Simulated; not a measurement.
# SnAs (Fm-3m): convergence with k mesh

Aim: find how far k mesh must go before the results for SnAs settle, at PBE. This setting moves, with any that are tied to it; all else stays.

Program: an electronic-structure code. These are calculated values, not measurements. Logs are shortened: lines on timing, memory, paths and dates and some standing lists are left out, and cuts for length are marked.

**1. The structure**

The structure is cubic, space group Fm-3m (No. 225). The conventional cell has a = 5.681 Å, b = 5.681 Å, c = 5.681 Å, α = 90.00°, β = 90.00°, γ = 90.00°. Sn (site symmetry m-3m) has 6 As at 2.84 Å as nearest neighbours. Around As (site symmetry m-3m) lie 6 Sn at 2.84 Å.

**2. With k mesh 3 × 3 × 3**

input.yaml reads:

```yaml
crystal:
  lattice:
    - [0.0, 2.8405, 2.8405]
    - [2.8405, 0.0, 2.8405]
    - [2.8405, 2.8405, 0.0]
  atoms:
    - { symbol: Sn, position: [0.0, 0.0, 0.0] }
    - { symbol: As, position: [0.5, 0.5, 0.5] }
hamiltonian:
  xc: pbe
  pseudopotentials: { kind: paw, level: accurate }
kpoints:
  mp_grid: { grid: [3, 3, 3] }
scf:
  occupations: { method: fermi_dirac, width: 0.05 }
output:
  forces: true
  stress: true
  eigenvalues: true
```

Potentials or basis: built-in PAW earlier set.

Launch:

```bash
$ dft run input.yaml --threads 2 --pin off --max-ram 5632MiB --backend cpu --events-out ev --progress --plain --runs-dir out
```

Log:

```text
Warning: RAYON_NUM_THREADS=2 ignored (pool sized by the plan → 2); use --threads N
Engine: dft, x86_64-unknown-linux-gnu
Pseudopotentials: kind: paw, level: accurate
Pseudopotential: Sn, paw, valence charge 22, recommended cutoff 770 eV (high), Sn.paw
Pseudopotential: As, paw, valence charge 15, recommended cutoff 580 eV (normal), As.paw#accurate
Functional definition: PBE
  parameter kappa = 0.804
  parameter beta = 0.06672455060314922
  exchange = pbe_x(kappa = kappa, mu = beta*pi^2/3)
  correlation = pbe_c(beta = beta)
Crystal: 2 atoms, lattice volume = 45.837 Å³
Basis set: ecut = 770 eV, 2229 PW (Γ), exchange–correlation on 80×80×80 points (8 copies of the dense FFT grid, shifted against one another)
Bands: 23, of which v1, the nominal top of the filled ones, is band 19 counted from 1 (18 counted from 0)
Symmetry: 48 space group operations
Space group: Fm-3m (ITA 225), of the structure as read, at distance tolerance 3.6e-5 Å
k-points: 4 of 27
Non-local potential: Sn, projectors of the file, l = 0: 3, l = 1: 3, l = 2: 3, l = 3: 2
Non-local potential: As, projectors of the file, l = 0: 3, l = 1: 3, l = 2: 3, l = 3: 2, l = 4: 1
PAW form: soft (Blöchl's): semilocal exchange-correlation on the pseudo side does not see the compensation charge
PAW one-centre angular grid: Sn, 590 points (default); XC on 64 Gauss nodes
PAW one-centre angular grid: As, 590 points (default); XC on 64 Gauss nodes
Initial density: superposition of atomic densities (chi_scale 0.1, normalization cell, long waves kept (reshape's long-wave potential 0.00 eV rms))
Initial wavefunctions: pseudopotential atomic-orbital guess
Functional: x = pbe(κ = 0.804, μ = 0.2195149727645171), c = pbe(β = 0.06672455060314922)
SCF iter   1: F=—  HF=-14581.360078 eV  |F-HF|=—  |Δ(HF+E_count)|=         —  Δρ=2.10e-2  dr2=1.32e-1  ethr=3.10e-3  ⟨swp⟩=5.8  Hψ=390  notcnv=0
preconditioner: auto → none  [insulator: Δε(μ)=1.768 eV  Ē_g=18.482 eV  σ=0.050 eV  W_gap=0.66  n_scr=14 (ndim 8)  ℏωp=23.9 eV  f_vac=0.000  D(μ)=5.39/eV (n_scr^D=64)  ε∞_Penn≈2.7]
SCF iter   2: F=—  HF=-14581.341815 eV  |F-HF|=—  |Δ(HF+E_count)|=   1.83e-2  Δρ=8.82e-3  dr2=2.62e-2  ethr=3.58e-4  ⟨swp⟩=3.0  Hψ=195  notcnv=0  defer=1
SCF iter   3: F=—  HF=-14581.342415 eV  |F-HF|=—  |Δ(HF+E_count)|=   6.00e-4  Δρ=2.04e-3  dr2=2.17e-3  ethr=7.08e-5  ⟨swp⟩=2.0  Hψ=120  notcnv=0  defer=1
SCF iter   4: F=—  HF=-14581.341807 eV  |F-HF|=—  |Δ(HF+E_count)|=   6.08e-4  Δρ=4.72e-4  dr2=1.07e-4  ethr=5.87e-6  ⟨swp⟩=2.0  Hψ=154  notcnv=0  defer=1
SCF iter   5: F=—  HF=-14581.341792 eV  |F-HF|=—  |Δ(HF+E_count)|=   1.52e-5  Δρ=1.05e-4  dr2=2.20e-6  ethr=2.89e-7  ⟨swp⟩=2.0  Hψ=130  notcnv=0  defer=1
SCF iter   6: F=—  HF=-14581.341785 eV  |F-HF|=—  |Δ(HF+E_count)|=   7.05e-6  Δρ=2.85e-5  dr2=1.91e-7  ethr=5.94e-9  ⟨swp⟩=3.0  Hψ=162  notcnv=0  defer=1
SCF iter   7: F=-14581.341785 eV  HF=-14581.341785 eV  |F-HF|=1.15e-9  |Δ(HF+E_count)|=   6.44e-8  Δρ=3.02e-6  dr2=2.05e-9  ethr=2.70e-10  ⟨swp⟩=5.8  Hψ=368  notcnv=0
SCF 1 converged in 7 iterations: F = -14581.341785 eV  dr2 = 2.05e-9
SCF converged after 7 iterations
Free energy (F): -14581.341785 eV
Harris-Foulkes:  -14581.341785 eV  (|F-HF|=1.15e-9)
Internal energy: -14581.302653 eV  (E = F + TS)
E sigma→0 (E₀):  -14581.322219 eV
Entropy (-TS):   -0.039132 eV (-19.566 meV/atom)
Fermi energy:    11.577017 eV
--- Per-component energies (eV) ---
  E_band       = -929.828118
  E_kinetic    = 1002.098723
  E_local      = -7883.409945  (includes V_loc(G=0)·N_el)
  E_nonlocal   = 919.989463
  E_hartree    = 3089.506241
  E_xc         = -507.188793
  E_vxc        = -383.315360  (∫ρ·V_xc dr)
  E_paw        = -6171.051846  (= ΣΔE_a, less E_core_relax)
  E_vpaw       = -764.205911  (= ΣTr[D̂ρ^β], less what the cores' own moments, if any, meet on the grid)
  E_core_relax = -0.000041  (the energy of the cores' relaxation)
  E_aug_tail   = -0.000041  (compensation charges beyond the density's cutoff)
  E_ewald      = -5031.246414
  E_smearing   = -0.039132  (= −TS)
  E_closure    = 0.000000  (closes the sum)
  Σ components = -14581.341785   (vs F -14581.341785, Δ=0.00e0)
--- Forces (eV/Å), atoms counted from 1 ---
  atom   1  Sn    -0.00000000     0.00000000     0.00000000
  atom   2  As     0.00000000    -0.00000000    -0.00000000
  max |Σ_I F_I| component: 1.49e-28 eV/Å
--- Stress (GPa, compression-positive) ---
        6.779909       0.000000       0.000000
        0.000000       6.779909       0.000000
        0.000000      -0.000000       6.779909
  P = ⅓ Tr σ = 6.7799 GPa (67.799 kbar)
--- Band table (eV) ---
  k-point 0: bands = ["-117.0181", "-72.7967", "-72.7967", "-72.7967", "-23.1370", "-23.1370", "-23.1308", "-23.1308", "-23.1308", "-9.0643", "-9.0643", "-9.0551", "-9.0551", "-9.0551", "-0.9298", "9.9556", "11.2959", "11.2959", "11.2959", "18.0528", "18.0528", "18.0528", "18.4719"]
  k-point 1: bands = ["-117.0181", "-72.7968", "-72.7968", "-72.7968", "-23.1365", "-23.1365", "-23.1304", "-23.1300", "-23.1300", "-9.0776", "-9.0776", "-9.0528", "-9.0371", "-9.0371", "0.3469", "5.2953", "11.5441", "11.5441", "13.3245", "14.6489", "14.6489", "15.4138", "20.0513"]
  k-point 2: bands = ["-117.0181", "-72.7968", "-72.7968", "-72.7968", "-23.1370", "-23.1364", "-23.1312", "-23.1295", "-23.1295", "-9.1053", "-9.0658", "-9.0529", "-9.0288", "-9.0288", "0.7663", "6.6461", "9.3519", "9.4832", "9.4832", "15.5775", "18.8635", "19.2277", "19.2277"]
  k-point 3: bands = ["-117.0181", "-72.7968", "-72.7968", "-72.7968", "-23.1369", "-23.1362", "-23.1304", "-23.1297", "-23.1294", "-9.0989", "-9.0675", "-9.0486", "-9.0353", "-9.0279", "1.7524", "4.8210", "7.4023", "10.1737", "11.2821", "16.5215", "17.0495", "19.3332", "19.5581"]
```

Run time: 0.74 s. Hardware: 2 threads of AMD EPYC 9R14 (Zen 4), shared host; peak memory 0.4 GiB.

What came out:

```yaml
Free_energy: -14581.3418 eV
Pressure: 6.8 GPa
Band_gap_on_the_k_mesh: none (metal or under the smearing width)
```

**3. With k mesh 4 × 4 × 4**

input.yaml, as its differences from that of step 2:

```diff
@@ -12,3 +12,3 @@
 kpoints:
-  mp_grid: { grid: [3, 3, 3] }
+  mp_grid: { grid: [4, 4, 4] }
 scf:
```

Potentials or basis: built-in PAW earlier set.

Launch:

```bash
$ dft run input.yaml --threads 2 --pin off --max-ram 5632MiB --backend cpu --events-out ev --progress --plain --runs-dir out
```

Run time: 0.74 s. Hardware: 2 threads of AMD EPYC 9R14 (Zen 4), shared host; peak memory 0.4 GiB.

What came out:

```
Free energy            : -14581.5837 eV
Pressure               : 4.3 GPa
Band gap on the k mesh : none (metal or under the smearing width)
```

**4. With k mesh 5 × 5 × 5**

input.yaml, as its differences from that of step 3:

```diff
@@ -12,3 +12,3 @@
 kpoints:
-  mp_grid: { grid: [4, 4, 4] }
+  mp_grid: { grid: [5, 5, 5] }
 scf:
```

Launch:

```bash
$ dft run input.yaml --threads 2 --pin off --max-ram 5632MiB --backend cpu --events-out ev --progress --plain --runs-dir out
```

Run time: 0.82 s. Hardware: 2 threads of AMD EPYC 9R14 (Zen 4), shared host; peak memory 0.43 GiB.

Results:

| Quantity | Value |
| --- | --- |
| Free energy | -14581.5234 eV |
| Pressure | 4.4 GPa |
| Band gap on the k mesh | none (metal or under the smearing width) |

**5. With k mesh 6 × 6 × 6**

input.yaml, as its differences from that of step 4:

```diff
@@ -12,3 +12,3 @@
 kpoints:
-  mp_grid: { grid: [5, 5, 5] }
+  mp_grid: { grid: [6, 6, 6] }
 scf:
```

Launch:

```bash
$ dft run input.yaml --threads 2 --pin off --max-ram 5632MiB --backend cpu --events-out ev --progress --plain --runs-dir out
```

Wall time 0.94 s (2 threads of AMD EPYC 9R14 (Zen 4), shared host); peak memory 0.43 GiB.

Results:

- Free energy: -14581.5191 eV
- Pressure: 4.5 GPa
- Band gap on the k mesh: none (metal or under the smearing width)

**6. With k mesh 7 × 7 × 7**

input.yaml, as its differences from that of step 5:

```diff
@@ -12,3 +12,3 @@
 kpoints:
-  mp_grid: { grid: [6, 6, 6] }
+  mp_grid: { grid: [7, 7, 7] }
 scf:
```

Potentials or basis: built-in PAW earlier set.

Launch:

```bash
$ dft run input.yaml --threads 2 --pin off --max-ram 5632MiB --backend cpu --events-out ev --progress --plain --runs-dir out
```

It took 1.1 s on 2 threads of AMD EPYC 9R14 (Zen 4), shared host; peak memory 0.46 GiB.

It converged, with:

```
Free energy            : -14581.5203 eV
Pressure               : 4.8 GPa
Band gap on the k mesh : none (metal or under the smearing width)
```

**7. With k mesh 9 × 9 × 9**

input.yaml, as its differences from that of step 6:

```diff
@@ -12,3 +12,3 @@
 kpoints:
-  mp_grid: { grid: [7, 7, 7] }
+  mp_grid: { grid: [9, 9, 9] }
 scf:
```

Launch:

```bash
$ dft run input.yaml --threads 2 --pin off --max-ram 5632MiB --backend cpu --events-out ev --progress --plain --runs-dir out
```

It took 1.7 s on 2 threads of AMD EPYC 9R14 (Zen 4), shared host; peak memory 0.49 GiB.

Results (log left out):

```yaml
Free_energy: -14581.5370 eV
Pressure: 4.9 GPa
Band_gap_on_the_k_mesh: none (metal or under the smearing width)
```

**8. With k mesh 11 × 11 × 11**

input.yaml, as its differences from that of step 7:

```diff
@@ -12,3 +12,3 @@
 kpoints:
-  mp_grid: { grid: [9, 9, 9] }
+  mp_grid: { grid: [11, 11, 11] }
 scf:
```

Launch:

```bash
$ dft run input.yaml --threads 2 --pin off --max-ram 5632MiB --backend cpu --events-out ev --progress --plain --runs-dir out
```

It took 2.5 s on 2 threads of AMD EPYC 9R14 (Zen 4), shared host; peak memory 0.51 GiB.

It converged, with:

```yaml
Free_energy: -14581.5633 eV
Pressure: 4.8 GPa
Band_gap_on_the_k_mesh: none (metal or under the smearing width)
```

**9. With k mesh 13 × 13 × 13**

input.yaml, as its differences from that of step 8:

```diff
@@ -12,3 +12,3 @@
 kpoints:
-  mp_grid: { grid: [11, 11, 11] }
+  mp_grid: { grid: [13, 13, 13] }
 scf:
```

Potentials or basis: built-in PAW earlier set.

Launch:

```bash
$ dft run input.yaml --threads 2 --pin off --max-ram 5632MiB --backend cpu --events-out ev --progress --plain --runs-dir out
```

Wall time 3 s (2 threads of AMD EPYC 9R14 (Zen 4), shared host); peak memory 0.53 GiB.

It converged, with:

```yaml
Free_energy: -14581.5645 eV
Pressure: 4.7 GPa
Band_gap_on_the_k_mesh: none (metal or under the smearing width)
```

**10. Summary**

| k mesh | energy less the tightest run, at zero smearing (meV/atom) | pressure (GPa) | SCF cycles | CPU time (s) | peak memory (GiB) |
| --- | --- | --- | --- | --- | --- |
| 3 × 3 × 3 | 119.95 | 6.78 | 7 | 1.1 | 0.4 |
| 4 × 4 × 4 | -9.03 | 4.31 | 7 | 1.1 | 0.4 |
| 5 × 5 × 5 | 22.02 | 4.41 | 7 | 1.3 | 0.43 |
| 6 × 6 × 6 | 23.14 | 4.54 | 7 | 1.5 | 0.43 |
| 7 × 7 × 7 | 22.98 | 4.80 | 7 | 1.8 | 0.46 |
| 9 × 9 × 9 | 15.12 | 4.87 | 7 | 3 | 0.49 |
| 11 × 11 × 11 | 0.47 | 4.76 | 7 | 4.5 | 0.51 |
| 13 × 13 × 13 | 0.00 | 4.74 | 7 | 5.7 | 0.53 |

Against the tightest run, the energy stays within 1 meV/atom from 11 × 11 × 11 on; the pressure stays within 0.1 GPa from 11 × 11 × 11 on. Meshes of other sizes hit other points, so gaps and Fermi surfaces needn't settle smoothly. The tightest run that finished is the yardstick and may itself not be fully converged.
